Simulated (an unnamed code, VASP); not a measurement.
## Al64CN63 (C_N): VASP beside the unnamed code

Aim: how closely do two programs agree when they are given the same cell, functional and k mesh? The cell is taken from a series of runs on this material, whose earlier steps may have relaxed, scaled, displaced or heated it; both programs get it as it stands.

Calculated with the unnamed code; plane waves, with VASP 6.6.1 beside it; PBE0 form with 10 % exact exchange.

## 1. Starting point

The cell holds 128 atoms: 64 Al, 63 N and 1 C. Its edges and angles: a = 14.686 Å, b = 14.686 Å, c = 11.753 Å, α = 125.1°, β = 125.1°, γ = 94.5°. It derives from AlN (AlN (P6_3mc)). Nearest the centre at fractional (0.554, 0.637, 0.750): C128 at 0.09 Å, Al27 at 1.94 Å, Al54 at 1.95 Å, Al61 at 1.96 Å, Al31 at 1.96 Å, Al58 at 3.05 Å, N80 at 3.05 Å, N120 at 3.07 Å.

## 2. The unnamed code: single point, PBE0 form with 10 % exact exchange

The unnamed code runs on its PAW soft_1 files.

With cell and atoms fixed, the geometry can't cause a difference; cores, projectors, grids and the points listed under the comparison can.

Input file input.yaml:

```yaml
crystal:
  checkpoint: "../q0_M1.relax.run"
  host: checkpoint
basis:
  ecutwfc: 420
  xc_grid: 2
hamiltonian:
  xc: { preset: pbe0, exx: 0.1 }
  pseudopotentials: { kind: paw, paw: { folder: soft_1 } }
kpoints:
  mp_grid: { grid: [1, 1, 1] }
magnetization:
  spin_polarized: true
  initial_magnetization: 1
  spin_locking: { lock_magnetization: hard }
scf:
  occupations: { method: fixed }
  max_iter: 60
output:
  forces: true
  charged_corrections:
    epsilon: [4.5, 4.5, 4.73]
    static_epsilon: [8.2, 8.2, 9.74]
    defect_position: [0.553575, 0.636908, 0.75]
  eigenvalues: true
  eigenstates: { localisation: true }
  efg: {}
checkpoint:
  read: "../q0_M1.relax.run"
  write: "../q0_M1.a10.run"
  compress: false
  write_wavefunctions: false
  write_every: 100000
```

Command:

```console
$ dft run input.yaml --threads 32 --pin off --max-ram 84787MiB --backend cuda --events-out ev --progress --plain --runs-dir out --max-vram 78GiB
```

Numbers of over 12 decimals in the logs are rounded to 6 here.

Log:

```text
Warning: checkpoint.read: hamiltonian.xc differs: saved pbesol, current {"exchange":"pbe","correlation":"pbe","exx":{"coeff":0.1,"omega":null}}; the SCF iterates under this deck's functional from the saved state
crystal.checkpoint: the structure is that of <dir>, a `relax` run, at its step 12: its result, under pbesol at a charge of 0 e; 128 atoms read, 0 with a starting moment; this deck's functional is {"exchange":"pbe","correlation":"pbe","exx":{"coeff":0.1,"omega":null}}; crystal.structure_sha256 for this input is
Engine: dft, aarch64-unknown-linux-gnu
Pseudopotentials: kind: paw
Pseudopotential: Al, paw, valence charge 3, recommended cutoff 420 eV (normal), soft_1/Al.paw
Pseudopotential: N, paw, valence charge 5, recommended cutoff 420 eV (normal), soft_1/N.paw
Pseudopotential: C, paw, valence charge 4, recommended cutoff 420 eV (normal), soft_1/C.paw
Functional definition: unnamed
  parameter a_1 = 0.1
  exchange = (1 - a_1)*pbe_x + a_1*exact_x
  correlation = pbe_c
davidson cushion auto → on  (no smearing: the cushion is to keep the highest requested band from converging to the state above it; pin scf.eigensolver.cushion to override)
[...]
Crystal: 128 atoms, lattice volume = 1338.931 Å³
Basis set: ecut = 420 eV, 26161 PW (Γ), exchange–correlation on 200×200×160 points (8 copies of the dense FFT grid, shifted against one another)
Bands: 384, of which v1, the nominal top of the filled ones, is band 256 counted from 1 (255 counted from 0)
Symmetry: 1 space group operations
Space group: P1 (ITA 1), of the structure as read, at distance tolerance 1.1e-4 Å
Magnetic group: BNS 1.1 (UNI 1), of the structure as read, at distance tolerance 1.1e-4 Å
k-points: 1
Non-local potential: Al, projectors of the file, l = 0: 2, l = 1: 2, l = 2: 1
Non-local potential: N, projectors of the file, l = 0: 2, l = 1: 2, l = 2: 1
Non-local potential: C, projectors of the file, l = 0: 2, l = 1: 2, l = 2: 1
PAW form: soft (Blöchl's): semilocal exchange-correlation on the pseudo side does not see the compensation charge
PAW frozen core: Al, regenerated for the run's functional, and the local potential with it (the file was generated under x = pbe(κ = 0.804, μ = 0.219515), c = pbe(β = 0.066725))
PAW frozen core: N, regenerated for the run's functional, and the local potential with it (the file was generated under x = pbe(κ = 0.804, μ = 0.219515), c = pbe(β = 0.066725))
PAW frozen core: C, regenerated for the run's functional, and the local potential with it (the file was generated under x = pbe(κ = 0.804, μ = 0.219515), c = pbe(β = 0.066725))
PAW one-centre angular grid: Al, 110 points (default); XC on 64 Gauss nodes
PAW one-centre angular grid: N, 110 points (default); XC on 64 Gauss nodes
PAW one-centre angular grid: C, 110 points (default); XC on 64 Gauss nodes
Initial density: read from a saved state, or passed on in memory by an earlier SCF of this step, an earlier step, the calling program or the single point that the run made first
Starting moments: Σ|m| = 1 μB on 128 of 128 sites; this step starts from the density that it was given
Initial wavefunctions: pseudopotential atomic-orbital guess
[...]
Functional: x = pbe(κ = 0.804, μ = 0.219515), c = pbe(β = 0.066725), warm-up for x = 0.9 pbe(κ = 0.804, μ = 0.219515) + 0.1 exact, c = pbe(β = 0.066725)
iter 1 solved again at ethr=3.48e-4 eV; its pass at ethr=1.00e-1 eV (dr2=1.78e0 eV) is discarded
SCF iter   1: F=—  HF=-59013.794973 eV  |Δ(HF+E_count)|=         —  Δρ=5.50e-3 (↑5.49e-3 ↓5.50e-3)  dr2=1.70e0  dr2_m=3.78e-4  M=1.000 μB ∫|m|=1.100 μB  Hψ=5703
preconditioner: auto → none  [insulator: Δε(μ)=0.439 eV  Ē_g=13.133 eV  n_scr=288 (ndim 8)  ℏωp=22.9 eV  f_vac=0.000]
iter 2 solved again at ethr=1.72e-5 eV; its pass at ethr=3.33e-4 eV (dr2=8.81e-2 eV) is discarded
[...]
SCF iter   6: F=-59013.298898 eV  HF=-59013.298897 eV  |Δ(HF+E_count)|=   1.71e-5  Δρ=2.16e-5 (↑1.61e-5 ↓2.16e-5)  dr2=6.01e-6  dr2_m=2.53e-6  M=1.000 μB ∫|m|=1.105 μB  Hψ=2125
SCF 1 stopped early in 6 iterations: F = -59013.298898 eV  dr2 = 6.01e-6
  greatest PAW one-centre occupation: 0.791 electrons in one spin orbital (limit 2), on the N atom at site 111 (counted from 0), in its partial waves of l = 0
[...]
Frozen-core exchange: fock
SCF iter   1: F=—  HF=-59030.798805 eV  |Δ(HF+E_count)|=         —  Δρ=1.33e-3 (↑1.23e-3 ↓1.33e-3)  dr2=5.05e-2  dr2_m=7.94e-4  M=1.000 μB ∫|m|=1.128 μB  Hψ=5713
preconditioner: auto → none  [insulator: Δε(μ)=1.164 eV  Ē_g=14.176 eV  n_scr=288 (ndim 8)  ℏωp=22.9 eV  f_vac=0.000]
SCF iter   2: F=—  HF=-59030.815169 eV  |Δ(HF+E_count)|=   1.64e-2  Δρ=9.73e-4 (↑9.20e-4 ↓9.73e-4)  dr2=2.28e-2  dr2_m=6.30e-4  M=1.000 μB ∫|m|=1.124 μB  Hψ=3734
[...]
SCF iter   6: F=-59030.809067 eV  HF=-59030.809065 eV  |Δ(HF+E_count)|=   4.14e-7  Δρ=1.43e-5 (↑1.43e-5 ↓1.15e-5)  dr2=1.18e-6  dr2_m=1.61e-6  M=1.000 μB ∫|m|=1.126 μB  Hψ=1971
SCF 2 stopped early in 6 iterations: F = -59030.809067 eV  dr2 = 1.18e-6
  Residual-converged pass: ⟨swp⟩=3.0  Hψ=1599  notcnv=0  max |occ|·‖R‖ = 6.1e-6 eV (tolerance 6.7e-6 eV)  dr2=1.18e-6  dr2_m=1.62e-6  dr2_onsite=1.42e-7  max |Δocc| = 0.0e0
hybrid outer 1: dexx = +2.049e-2 eV, tail = 8.75e-6 eV
[...]
Frozen-core exchange: fock
SCF iter   1: F=—  HF=-59030.808962 eV  |Δ(HF+E_count)|=         —  Δρ=5.78e-6 (↑5.78e-6 ↓5.75e-6)  dr2=1.27e-6  dr2_m=2.03e-7  M=1.000 μB ∫|m|=1.126 μB  Hψ=1713
[...]
SCF iter   2: F=—  HF=-59030.808962 eV  |Δ(HF+E_count)|=   9.81e-8  Δρ=3.88e-6 (↑3.81e-6 ↓3.88e-6)  dr2=1.40e-7  dr2_m=1.47e-7  M=1.000 μB ∫|m|=1.126 μB  Hψ=2072
SCF iter   3: F=—  HF=-59030.808962 eV  |Δ(HF+E_count)|=   1.72e-7  Δρ=2.53e-6 (↑2.42e-6 ↓2.53e-6)  dr2=2.55e-8  dr2_m=6.47e-8  M=1.000 μB ∫|m|=1.126 μB  Hψ=2410
SCF iter   4: F=—  HF=-59030.808962 eV  |Δ(HF+E_count)|=   8.13e-8  Δρ=1.36e-6 (↑1.30e-6 ↓1.36e-6)  dr2=1.62e-8  dr2_m=1.83e-8  M=1.000 μB ∫|m|=1.126 μB  Hψ=2542
SCF iter   5: F=—  HF=-59030.808962 eV  |Δ(HF+E_count)|=   3.00e-8  Δρ=4.47e-7 (↑3.50e-7 ↓4.47e-7)  dr2=8.71e-9  dr2_m=7.22e-10  M=1.000 μB ∫|m|=1.126 μB  Hψ=2367
SCF iter   6: F=—  HF=-59030.808962 eV  |Δ(HF+E_count)|=   1.72e-9  Δρ=2.34e-7 (↑1.58e-7 ↓2.34e-7)  dr2=6.57e-10  dr2_m=2.60e-10  M=1.000 μB ∫|m|=1.126 μB sched 1.68e-12)  Hψ=1873
SCF iter   7: F=—  HF=-59030.808962 eV  |Δ(HF+E_count)|=  7.93e-10  Δρ=1.44e-7 (↑7.51e-8 ↓1.44e-7)  dr2=5.57e-10  dr2_m=8.38e-11  M=1.000 μB ∫|m|=1.126 μB sched 1.00e-12)  Hψ=1731
SCF iter   8: F=-59030.808962 eV  HF=-59030.808962 eV  |Δ(HF+E_count)|=  2.47e-10  Δρ=1.09e-7 (↑6.31e-8 ↓1.09e-7)  dr2=3.91e-10  dr2_m=3.78e-11  M=1.000 μB ∫|m|=1.126 μB sched 1.00e-12)  Hψ=1725
SCF 3 converged in 8 iterations: F = -59030.808962 eV  dr2 = 3.91e-10
  Residual-converged pass: ⟨swp⟩=3.0  Hψ=1438  notcnv=0  max |occ|·‖R‖ = 2.1e-7 eV (tolerance 2.7e-7 eV)  dr2=4.08e-10  dr2_m=3.86e-11  dr2_onsite=1.28e-11  max |Δocc| = 0.0e0
hybrid outer 2: dexx = +1.911e-7 eV, tail = 9.57e-10 eV, Δε = 7.69e-4 eV (about 1.13e-5 eV left of the loop's levels), ΔF = 4.99e-4 eV/Å (tail 1.79e-5)
this state was not tested for a lower state beside it, because the functional holds exact exchange (a hybrid, or Hartree-Fock), whose exchange loop this test does not read (fock_operator); the stability check (scf.self_checks: high) cannot read this state: a pseudopotential is PAW: the check reads norm-conserving sets alone
hybrid SCF converged: 2 outer / 14 inner (+6 warm-up), last move |dexx| = 1.91e-7 eV, tail = 9.57e-10 eV
Magnetization: 1.0000 μB (256.0000 up, 255.0000 down)
Absolute magnetization: 1.1290 μB (∫|ρ↑−ρ↓|, with the PAW one-centre terms)
Spin contamination: 0.0036 ħ² per cell (⟨S²⟩ above its minimum at these occupations)
Per-site moments (μB) at R_I (Å): [(-1.1184691050010074e-5, 0.780314), (-0.00015586, 0.780409), (1.9046486629974456e-5, 0.779944), (4.385925530008255e-5, 0.779523), (7.873586445592993e-5, 0.779591), (-7.525291396572805e-7, 0.772840), (2.1101186835905836e-6, 0.779438), (3.32223087740104e-5, 0.780237), (0.00982996, 0.779
Free energy (F): -59030.808962 eV
Frozen-core exchange: fock
Harris-Foulkes:  -59030.808962 eV  (|F-HF|=2.33e-10)
Internal energy: -59030.808962 eV  (E = F + TS)
E sigma→0 (E₀):  -59030.808962 eV
Fermi energy:    6.962822 (↑ 6.803627, ↓ 6.962822) eV
--- Per-component energies (eV) ---
  E_band       = 605.872703
  E_kinetic    = 10004.182751
  E_local      = -13383.988100  (includes V_loc(G=0)·N_el)
  E_nonlocal   = 2813.668011
  E_hartree    = 4956.226093
  E_xc         = -5761.498389
  E_vxc        = -6222.770234  (∫ρ·V_xc dr)
  E_exx        = -540.530152  (= α·E_x^exact, valence–valence)
  E_paw        = -38277.514547  (= ΣΔE_a)
  E_vpaw       = -1436.665580  (= ΣTr[D̂ρ^β])
  E_aug_tail   = 0.054640  (compensation charges beyond the density's cutoff)
  E_ewald      = -18839.729399
  E_core_change = -1.679868  (= ΣΔE_core)
  E_smearing   = -0.000000  (= −TS)
  E_closure    = -0.000000  (closes the sum)
  Σ components = -59030.808962   (vs F -59030.808962, Δ=-7.28e-12)
--- Forces (eV/Å), atoms counted from 1 ---
  atom   1  Al    -0.02034781     0.00971471    -0.01816077
  atom   2  Al    -0.02807503     0.00096376    -0.02504266
  atom   3  Al    -0.01799453     0.01141047    -0.02297218
  atom   4  Al    -0.02236950     0.01099096    -0.00965519
  atom   5  Al     0.00526345    -0.00252455    -0.01607885
  atom   6  Al     0.01342032    -0.01219245    -0.01477884
  [... 122 more lines of this table ...]
  max |Σ_I F_I| component: 5.99e-5 eV/Å
--- PAW observables at the nuclei: V_zz in 10²¹ V/m², potentials from the cell's mean, atoms counted from 1 ---
  atom   1  Al V_zz =    +0.479938   η = 0.1056   by run symmetry: allowed
            electrostatic potential = -1231.112389 V   contact ρ = 10121.971804 e/Å³   contact ρ_s (e/Å³): all electrons -0.000784, valence -0.000787
  atom   2  Al V_zz =    +0.317972   η = 0.7010   by run symmetry: allowed
            electrostatic potential = -1231.085492 V   contact ρ = 10121.961757 e/Å³   contact ρ_s (e/Å³): all electrons -0.009615, valence -0.009634
  atom   3  Al V_zz =    +0.512865   η = 0.0883   by run symmetry: allowed
            electrostatic potential = -1231.129584 V   contact ρ = 10121.971937 e/Å³   contact ρ_s (e/Å³): all electrons +0.000137, valence +0.000136
  [... 250 more lines of this table ...]
--- Band table (eV) ---
  k-point 0 ↑: bands = ["-9.1542", "-8.4024", "-8.3927", "-8.2721", "-8.2493", "-8.2088", "-8.1964", "-8.1925", "-8.1900", "-8.1882", "-8.1770", "-8.1747", "-8.0458", "-7.6304", "-7.6203", "-7.6066", 
  k-point 0 ↓: bands = ["-9.1476", "-8.3963", "-8.3869", "-8.2582", "-8.2468", "-8.1971", "-8.1904", "-8.1873", "-8.1862", "-8.1842", "-8.1744", "-8.1691", "-8.0216", "-7.6146", "-7.6112", "-7.6048",
```

Run time: 21 s. Hardware: 1 × NVIDIA GB200 (shared by up to 2 runs) with 32 threads of Arm Neoverse V2, shared host; peak memory 2.4 GiB.

In the SCF lines HF is the Harris–Foulkes energy and dr2 the Hartree energy of the density residual, in eV; the loop may stop once dr2 is under the threshold and the program's other checks hold. Hψ counts applications of the Hamiltonian.

## 3. VASP: single point, PBE0 form with 10 % exact exchange

The same cell, functional and mesh now go to VASP, with its own data sets.

Lines of VASP's logs that name or quote its potential files are left out.

The run reads the wave functions of an earlier VASP run, which isn't shown here.

Input file INCAR:

```
SYSTEM = Al64CN63
PREC = Accurate
ENCUT = 520
EDIFF = 1E-06
NELM = 100
ISMEAR = 0
SIGMA = 0.01
LREAL = Auto
ALGO = Normal
LHFCALC = .TRUE.
AEXX = 0.1
GGA = PE
LASPH = .TRUE.
NBANDS = 345
ISPIN = 2
MAGMOM = -0 -0 0 0 0 -0 0 0 0 0 -0 -0 -0 0 -0 0 0 0 0 -0 -0 0 0 0 -0 -0 0.02 0 -0 0 -0 0 0 0 0 -0 -0 0 -0 0 -0 0 0 0 0 -0 0 0 -0 -0 0 0 0 0 -0 0 0 -0 0 -0 0 -0 0 -0 0.01 0 0 0 0 0 0 -0 0 0 0 -0 0 0 -0 0.05 0 0 0 -0 0 0 -0 0 -0 0 -0 0 0 -0 -0 0 0 0 0 -0 0 0 0 -0 0 -0 0 0 0 0.03 0 0 0 -0 -0 0 0.02 -0 0 0.05 0 0 -0 0.02 -0 0.04 -0 0.35
PRECFOCK = Fast
LORBIT = 11
LWAVE = .FALSE.
LCHARG = .FALSE.
ISIF = 2
NUPDOWN = 1
```

Input file POSCAR:

```
Al64CN63
1.0
   -9.3408221251      5.3929260535      9.9673535922
    9.3408221251     -5.3929260535      9.9673535922
    3.1136073087      5.3929261684     -9.9673535922
Al N C
64 63 1
Direct
    0.2087200000      0.0419200000      0.0004700000
    0.2091000000      0.2920300000      0.2500500000
[... 3 atom lines left out ...]
    0.1658500000      0.3325900000      0.9977800000
[... 1 atom line left out ...]
    0.4169900000      0.3336000000      0.2507700000
[... 3 atom lines left out ...]
    0.4589500000      0.2913800000      0.4999600000
[... 1 atom line left out ...]
    0.1671700000      0.3335100000      0.5006700000
[... 1 atom line left out ...]
    0.4171700000      0.3329800000      0.7508100000
[... 2 atom lines left out ...]
    0.4582800000      0.5411200000      0.2487500000
    0.4587800000      0.7929700000      0.0016800000
    0.1657700000      0.5833700000      0.2486300000
[... 1 atom line left out ...]
    0.4170900000      0.5838900000      0.0016500000
[... 1 atom line left out ...]
    0.2091700000      0.5427000000      0.5005700000
[... 1 atom line left out ...]
    0.4593900000      0.5419900000      0.7551800000
    0.4580800000      0.7922500000      0.4997600000
[... 2 atom lines left out ...]
    0.4116600000      0.5811600000      0.4908800000
    0.4168300000      0.8330100000      0.7501600000
    0.7080100000      0.0416900000      0.0002000000
[... 1 atom line left out ...]
    0.9588900000      0.0416800000      0.2510000000
[... 1 atom line left out ...]
    0.6674500000      0.0850700000      0.2524100000
[... 11 atom lines left out ...]
    0.7101500000      0.5422500000      0.0018300000
    0.7100300000      0.7930800000      0.2534100000
[... 1 atom line left out ...]
    0.9592800000      0.7919600000      0.0011900000
[... 1 atom line left out ...]
    0.6681900000      0.8383800000      0.0094800000
[... 1 atom line left out ...]
    0.9162100000      0.8328500000      0.2496400000
    0.7084900000      0.5410500000      0.4993200000
    0.7063000000      0.7893900000      0.7494300000
[... 2 atom lines left out ...]
    0.6690500000      0.5790700000      0.7490200000
[... 6 atom lines left out ...]
    0.3010100000      0.3845900000      0.2442700000
[... 2 atom lines left out ...]
    0.2628200000      0.1792100000      0.2509100000
[... 8 atom lines left out ...]
    0.2640200000      0.4300300000      0.5017800000
[... 5 atom lines left out ...]
    0.0123600000      0.9286400000      0.2503600000
[... 4 atom lines left out ...]
    0.3011200000      0.6371400000      0.4968200000
[... 3 atom lines left out ...]
    0.2628500000      0.6791300000      0.7505900000
[... 6 atom lines left out ...]
    0.5124700000      0.4287900000      0.2502900000
[... 3 atom lines left out ...]
    0.5539300000      0.3836500000      0.4969900000
[... 3 atom lines left out ...]
    0.5134700000      0.4287000000      0.7513000000
[... 3 atom lines left out ...]
    0.5537200000      0.8904500000      0.0038600000
    0.8067100000      0.6368000000      0.0026800000
    0.8065700000      0.8901100000      0.2565000000
    0.5134600000      0.6805800000      0.0036500000
[... 1 atom line left out ...]
    0.7628600000      0.6790100000      0.2507500000
    0.7624700000      0.9292100000      0.0016200000
[... 3 atom lines left out ...]
    0.5113500000      0.6789200000      0.4966600000
    0.5122500000      0.9286300000      0.7501700000
    0.7635200000      0.6782200000      0.7501800000
[... 1 atom line left out ...]
    0.5568800000      0.6401300000      0.7479500000
```

Input file KPOINTS:

```
Automatic mesh
0
Gamma
1 1 1
0 0 0
```

Potentials, in the order of the species: Al, N and C (PBE family, release 64).

Command:

```console
$ export OMP_NUM_THREADS=3
$ mpirun -np 1 vasp_gam
```

Log:

```text
[banner, memory and clock lines left out]
running    1 mpi-ranks, on    1 nodes
[...]
Offloading initialized ...    1 GPUs detected
[...]
LDA part: xc-table for (Slater+PW92), standard interpolation
 found WAVECAR, reading the header
 POSCAR, INCAR and KPOINTS ok, starting setup
[...]
reading WAVECAR
 the WAVECAR file was read successfully
 initial charge from wavefunction
 entering main loop
       N       E                     dE             d eps       ncg     rms          rms(c)
DAV:   1    -0.103637255266E+04   -0.10364E+04   -0.48273E+00  1504   0.344E+00    0.173E+01
DAV:   2    -0.103640415396E+04   -0.31601E-01   -0.17342E-01  1568   0.867E-01    0.123E+01
DAV:   3    -0.103640090293E+04    0.32510E-02   -0.95489E-03  1656   0.151E-01    0.814E+00
DAV:   4    -0.103639971496E+04    0.11880E-02   -0.81670E-04  1680   0.528E-02    0.488E+00
DAV:   5    -0.103639928477E+04    0.43019E-03   -0.19184E-04  1632   0.270E-02    0.291E+00
DAV:   6    -0.103639914486E+04    0.13991E-03   -0.43397E-05  1624   0.131E-02    0.173E+00
DAV:   7    -0.103639910302E+04    0.41842E-04   -0.18251E-05  1632   0.868E-03    0.102E+00
DAV:   8    -0.103639909295E+04    0.10071E-04   -0.74097E-06  1632   0.576E-03    0.602E-01
DAV:   9    -0.103639909211E+04    0.83773E-06   -0.29304E-06  1144   0.389E-03
   1 F= -.10363991E+04 E0= -.10363991E+04  d E =-.699168E-16  mag=     1.0000
```

From OUTCAR (step 3):

```text
 magnetization (x)
# of ion       s       p       d       tot
------------------------------------------
    1       -0.000  -0.000   0.000  -0.000
    2       -0.000  -0.000   0.000  -0.000
    3        0.000   0.000   0.000   0.000
    4       -0.000   0.000   0.000   0.000
    5        0.000  -0.000   0.000  -0.000
    6       -0.000   0.000   0.000  -0.000
[...]
126        0.002   0.035   0.000   0.037
  127       -0.000  -0.000   0.000  -0.000
  128        0.013   0.284   0.000   0.297
--------------------------------------------------
tot          0.026   0.557   0.000   0.582
```

The k-mesh is coarse for unscreened exact exchange, which converges slowly with it.

## 4. Comparison

Known differences besides the potentials themselves: exact exchange at q = 0 is treated differently, which shows on coarse meshes; VASP keeps PBE cores, the unnamed code makes them for the functional; fixed occupations in the unnamed code, narrow Gaussian smearing in VASP; the cutoff is 420 eV in the unnamed code and 520 eV in VASP (PREC = Accurate, projectors in real space); VASP takes a coarser grid for exact exchange (PRECFOCK = Fast); site moments are counted in spheres of each program's own size. Total energies have different zeros and are not compared.

Both answers:

| quantity | unnamed code | VASP | difference |
| --- | --- | --- | --- |
| total moment, fixed by the input (μB) | 1.00 | 1.00 | 0.00 |
| moment on C128 (μB) | 0.35 | 0.30 | +0.05 |
| moment on N120 (μB) | 0.05 | 0.05 | 0.00 |

Forces on 8 of the 128 atoms, those with the largest forces and the largest differences (eV/Å; atoms numbered as in POSCAR):

| atom | unnamed code x, y, z | VASP x, y, z |
| --- | --- | --- |
| Al27 | -0.029, 0.046, -0.171 | -0.029, 0.046, -0.161 |
| Al31 | 0.019, -0.066, 0.037 | 0.017, -0.062, 0.035 |
| Al54 | 0.102, 0.018, -0.004 | 0.096, 0.017, -0.001 |
| N80 | 0.005, 0.030, 0.062 | 0.006, 0.027, 0.059 |
| N91 | -0.056, 0.037, 0.007 | -0.058, 0.038, 0.007 |
| N110 | 0.072, -0.041, 0.034 | 0.071, -0.041, 0.031 |
| N114 | -0.067, 0.036, 0.010 | -0.066, 0.035, 0.011 |
| C128 | -0.018, -0.020, 0.057 | -0.014, -0.020, 0.050 |

The forces differ by 1.6 meV/Å r.m.s., which is 6.6 % of the r.m.s. force of 0.024 eV/Å (both taken over all components).

## 5. What came out

| Item | Value |
| --- | --- |
| difference in moment on C128 (single point, PBE0 form with 10 % exact exchange) | 0.051 μB |

In words: The difference in moment on C128 is 0.051 μB (single point, PBE0 form with 10 % exact exchange). How closely two codes agree says nothing of how well the functional describes the real material.

[Lines on the potential files, build, host, timing and source positions are cut from VASP's logs without a mark.]

[Logs are printed without paths, hosts, clocks, repeated set-up lines and the standing remarks that a program may print on its own settings, such as how far it seeks lower states.]

[Hosts, paths, dates, database ids (printed as entryN), source tags and the programs' standing remarks are cut or masked in the printed files.]

[VASP runs that did not converge can be left out without a line of their own.]
